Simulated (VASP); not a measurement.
# TlBr, self-consistent run: which settings are enough?

TlBr, P4mm (no. 99), 2 atoms in the cell. LDA; PAW potentials Tl_d, Br (LDA set). VASP 6.6.1. The cell is changed on purpose: last atom moved by 0.04 Å along z, cell strained by +1.0% along z.

Wanted: energy within 2 meV/atom; forces within 0.01 eV/Å.

What the run is for: forces.

Caution: the series after EDIFF ran at its loose choice, so their scatter is partly unfinished convergence.

POSCAR:
```
TlBr
1.0
    3.9800000000      0.0000000000      0.0000000000
    0.0000000000      3.9800000000      0.0000000000
    0.0000000000      0.0000000000      4.0198000000
Tl Br
1 1
Direct
    0.0000000000      0.0000000000      0.0000000000
    0.5000000000      0.5000000000      0.5100502500
```

The series start from Plane-wave cutoff (eV): 310; k-point mesh: 6 × 6 × 6; Precision mode (PREC): Accurate; Electronic threshold (eV): 1e-6; Bands in all (NBANDS): 20; Electronic algorithm: ALGO=Normal; Density mixing: defaults; Placing of the Fermi level (EFERMI): EFERMI=MIDGAP. Each series keeps the choices made before it, and each single choice may use up half of a tolerance.

## Plane-wave cutoff (eV)

| Plane-wave cutoff (eV) | Energy less reference (meV/atom) | Forces, largest deviation (eV/Å) | SCF iterations | Time (s) |
|---|---|---|---|---|
| 190 | 50.7 | 0.003 | 13 | 6.4 |
| 240 | 0.5 | 0.001 | 12 | 6.5 |
| 270 | -2.5 | 0.000 | 12 | 10 |
| 310 | -0.7 | 0.000 | 12 | 10 |
| 350 | 0.8 | 0.000 | 12 | 12 |
| 410 | 0.0 | 0.000 | 12 | 15 |
| 490 | 0.0 | 0.000 | 12 | 18 |
| 610 (reference) | 0.0 | 0.000 | 12 | 21 |

Chosen: 310, the loosest value from which every tighter one stays within half of the tolerance.

## k-point mesh

| k-point mesh | Energy less reference (meV/atom) | Forces, largest deviation (eV/Å) | SCF iterations | Time (s) |
|---|---|---|---|---|
| 2 × 2 × 2 | 261.7 | 0.074 | 12 | 2.3 |
| 3 × 3 × 3 | 4.1 | 0.001 | 11 | 2.2 |
| 4 × 4 × 4 | 7.0 | 0.003 | 11 | 4.6 |
| 5 × 5 × 5 | 0.1 | 0.000 | 12 | 5.1 |
| 6 × 6 × 6 | 0.3 | 0.000 | 12 | 10 |
| 7 × 7 × 7 | 0.0 | 0.000 | 12 | 12 |
| 9 × 9 × 9 | 0.0 | 0.000 | 11 | 21 |
| 11 × 11 × 11 (reference) | 0.0 | 0.000 | 12 | 36 |

Chosen: 5 × 5 × 5.

## Precision mode (PREC)

| Precision mode (PREC) | Energy less reference (meV/atom) | Forces, largest deviation (eV/Å) | SCF iterations | Time (s) |
|---|---|---|---|---|
| SingleN | -1.2 | 0.010 | 12 | 4.1 |
| Normal | 0.0 | 0.000 | 12 | 4.2 |
| Accurate (reference) | 0.0 | 0.000 | 12 | 5.1 |

Chosen: Normal.

## Electronic threshold (eV)

| Electronic threshold (eV) | Energy less reference (meV/atom) | Forces, largest deviation (eV/Å) | SCF iterations | Time (s) |
|---|---|---|---|---|
| 0.001 | 0.0 | 0.000 | 9 | 3.2 |
| 0.0001 | 0.0 | 0.000 | 10 | 3.5 |
| 1e-5 | 0.0 | 0.000 | 11 | 3.7 |
| 1e-6 | 0.0 | 0.000 | 12 | 4.2 |
| 1e-7 | 0.0 | 0.000 | 13 | 4.3 |
| 1e-8 (reference) | 0.0 | 0.000 | 14 | 4.7 |

Chosen: 0.001.

## Bands in all (NBANDS)

| Bands in all (NBANDS) | Energy less reference (meV/atom) | Forces, largest deviation (eV/Å) | SCF iterations | Time (s) |
|---|---|---|---|---|
| 11 | 0.0 | 0.000 | 9 | 2.1 |
| 12 | 0.0 | 0.000 | 9 | 2.2 |
| 14 | 0.0 | 0.000 | 9 | 2.4 |
| 16 | 0.0 | 0.000 | 9 | 2.7 |
| 20 | 0.0 | 0.000 | 9 | 3.2 |
| 30 (reference) | 0.0 | 0.000 | 9 | 4.3 |

Chosen: 11.

## Electronic algorithm

| Electronic algorithm | Energy less reference (meV/atom) | Forces, largest deviation (eV/Å) | SCF iterations | Time (s) |
|---|---|---|---|---|
| ALGO=Normal | 0.0 | 0.000 | 9 | 2.1 |
| ALGO=Fast | 0.0 | 0.000 | 10 | 2.3 |
| ALGO=VeryFast | 0.0 | 0.001 | 16 | 2.7 |
| ALGO=All ISEARCH=1 | 0.0 | 0.001 | 11 | 2.6 |
| ALGO=All ISEARCH=0 | 0.0 | 0.001 | 11 | 2.6 |
| ALGO=Damped TIME=0.4 | 0.1 | 0.001 | 14 | 2.5 |
| ALGO=Damped TIME=0.1 | 0.8 | 0.001 | 21 | 3.6 |

Chosen: ALGO=Normal; no other choice that stays within half of the tolerance saves 30 % of the time.

## Density mixing

| Density mixing | Energy less reference (meV/atom) | Forces, largest deviation (eV/Å) | SCF iterations | Time (s) |
|---|---|---|---|---|
| defaults | 0.0 | 0.000 | 9 | 2.1 |
| AMIX=0.4 IMIX=1 | -0.2 | 0.001 | 10 | 2.2 |
| AMIX=0.2 | -0.1 | 0.000 | 10 | 2.3 |
| MIXPRE=0 | 0.0 | 0.000 | 9 | 2.0 |
| AMIX=0.4 AMIN=0.6 IMIX=2 | -1.7 | 0.001 | 12 | 2.6 |
| INIMIX=0 | 0.0 | 0.000 | 9 | 2.1 |
| AMIN=0.01 | 0.0 | 0.000 | 9 | 2.1 |

Chosen: defaults.

All of these runs have EDIFF = 0.001, as chosen above, so part of the differences may be unfinished self-consistency or another electronic state.

## Placing of the Fermi level (EFERMI)

| Placing of the Fermi level (EFERMI) | Energy less reference (meV/atom) | Forces, largest deviation (eV/Å) | SCF iterations | Time (s) |
|---|---|---|---|---|
| EFERMI=MIDGAP | 0.0 | 0.000 | 9 | 2.1 |
| EFERMI=LEGACY | 0.0 | 0.000 | 9 | 2.1 |

Chosen: EFERMI=MIDGAP.

## All choices together

| Input | Energy less reference (meV/atom) | Forces, largest deviation (eV/Å) | Time (s) |
|---|---|---|---|
| the program's defaults (naive) | 9.1 | 0.004 | 1.5 |
| chosen settings | -0.5 | 0.000 | 2.1 |
| reference settings throughout | 0.0 | 0.000 | 125 |

The tolerance is met.

Values of the reference run: Forces: 0, 0, -0.004263, 0, 0, 0.004263 eV/Å.

## The input

INCAR:
```
ALGO     = Normal         # electronic algorithm
EDIFF    = 0.001          # SCF threshold, eV
EFERMI   = MIDGAP       
ENCUT    = 310            # plane-wave cutoff, eV
GGA      = CA             # functional
GGA_COMPAT= False        
ISIF     = 2              # what is computed and relaxed
ISMEAR   = 0              # smearing method
LASPH    = True           # aspherical terms in the spheres
LCHARG   = False          # write CHGCAR
LREAL    = False          # projectors in reciprocal space
LWAVE    = False          # write WAVECAR
NBANDS   = 11             # bands
NELM     = 120            # most SCF steps
PREC     = Normal         # precision mode
SIGMA    = 0.03           # smearing width, eV
```

KPOINTS:
```
Automatic mesh
0
Gamma
  5 5 5
  0 0 0
```

Commands:
```
cat potpaw_LDA.64/Tl_d/POTCAR potpaw_LDA.64/Br/POTCAR > POTCAR
mpirun -np 1 vasp_std > vasp.out
```

The chosen input took VASP 6.6.1 2.1 s on 1 core (AMD EPYC 9R45 (Zen 5)), a shared host.

## An input that fails: cutoff far too low

It runs to its end, but against the unchanged starting input it is off by 29588.5 meV/atom in the energy, 0.062 eV/Å in the forces.

Changes against the starting input:
```
- NELM = 120
- ENCUT = 310
+ NELM = 53
+ ENCUT = 80
```
